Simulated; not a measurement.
**Relaxing K2Te**

Method: DFT PBE, scalar-relativistic, plane waves, PAW.

The start is a database structure of K2Te, space group Fm-3m (No. 225).

The final relaxation ran on this input, with the default PAW datasets:

```yaml
crystal:
  lattice:
    - [0.0, 4.0911879659, 4.0911879659]
    - [4.0911879659, 0.0, 4.0911879659]
    - [4.0911879659, 4.0911879659, 0.0]
  atoms:
    - { symbol: K, position: [0.75, 0.75, 0.75] }
    - { symbol: K, position: [0.25, 0.25, 0.25] }
    - { symbol: Te, position: [0.0, 0.0, 0.0] }
basis:
  ecutwfc: 420
kpoints:
  mp_grid: { grid: [6, 6, 6] }
hamiltonian:
  xc: pbe
scf:
  occupations: { method: gaussian, width: 0.02 }
output:
  forces: true
  stress: true
  eigenvalues: true
relax:
  adjacent_minimum: "off"
  f_tol: 0.01
  max_steps: 80
  cell: { stress_tol: 0.05 }
```

Launched as:

```bash
dft run input.yaml --threads 1 --pin off --max-ram 2560MiB --backend cpu --events-out ev --progress --plain --runs-dir out
```

Time: 9.7 s on 1 thread of Intel(R) Xeon(R) Platinum 8488C (Sapphire Rapids) (shared host), peak memory 0.44 GiB.

The program printed at the end:

```
SCF converged after 8 iterations
Free energy (F): -10058.634507 eV
Harris-Foulkes:  -10058.634507 eV  (|F-HF|=0.00e0)
Internal energy: -10058.634507 eV  (E = F + TS)
E sigma→0 (E₀):  -10058.634507 eV
Fermi energy:    3.479178 eV
--- Per-component energies (eV) ---
  E_band       = -553.827892
  E_kinetic    = 688.652967
  E_local      = -3128.157736  (includes V_loc(G=0)·N_el)
  E_nonlocal   = -284.345972
  E_hartree    = 1521.675861
  E_xc         = -394.877854
  E_vxc        = -434.261692  (∫ρ·V_xc dr)
  E_paw        = -6226.770427  (= ΣΔE_a)
  E_vpaw       = -439.067125  (= ΣTr[D̂ρ^β])
  E_aug_tail   = -0.000148  (compensation charges beyond the density's cutoff)
  E_ewald      = -2234.811197
  E_smearing   =  0.000000  (= −TS)
  E_closure    =  0.000000  (closes the sum)
  Σ components = -10058.634507   (vs F -10058.634507, Δ=0.00e0)
--- Forces (eV/Å), atoms counted from 1 ---
  atom   1  K      0.00000000     0.00000000     0.00000000
  atom   2  K      0.00000000     0.00000000     0.00000000
  atom   3  Te     0.00000000     0.00000000     0.00000000
  max |Σ_I F_I| component: 2.31e-17 eV/Å
--- Stress (GPa, compression-positive) ---
        0.004063       0.000000       0.000000
        0.000000       0.004063       0.000000
        0.000000       0.000000       0.004063
  P = ⅓ Tr σ = 0.0041 GPa (0.041 kbar)
--- Relaxed structure (3 steps of the walk, 3 accepted, 1 SCFs on fresh bases) ---
  F+E_penalty+E_count = -10058.63450720 eV   max|allowed force component| = 5.474e-17 eV/Å   (the final SCF, on the basis selected at the relaxed cell)
  cell:  # Å, volume = 139.4174 Å³
    - [0.000000, 4.115560, 4.115560]
    - [4.115560, 0.000000, 4.115560]
    - [4.115560, 4.115560, 0.000000]
  atoms:
    - { symbol: K, position: [0.750000, 0.750000, 0.750000] }
    - { symbol: K, position: [0.250000, 0.250000, 0.250000] }
    - { symbol: Te, position: [0.000000, 0.000000, 0.000000] }
```

Absolute energies hang on the potentials; compare differences alone.

The result has space group Fm-3m (No. 225). Around K lie 4 Te at 3.56 Å and 6 K at 4.12 Å; around Te lie 8 K at 3.56 Å.

Against the elements it lies at -1.036 eV/atom. Formation energies are uncorrected and refer to the elements' standard structures at the same level.

Spin–orbit coupling is left out.

A structure relaxed within its symmetry needn't be a true minimum.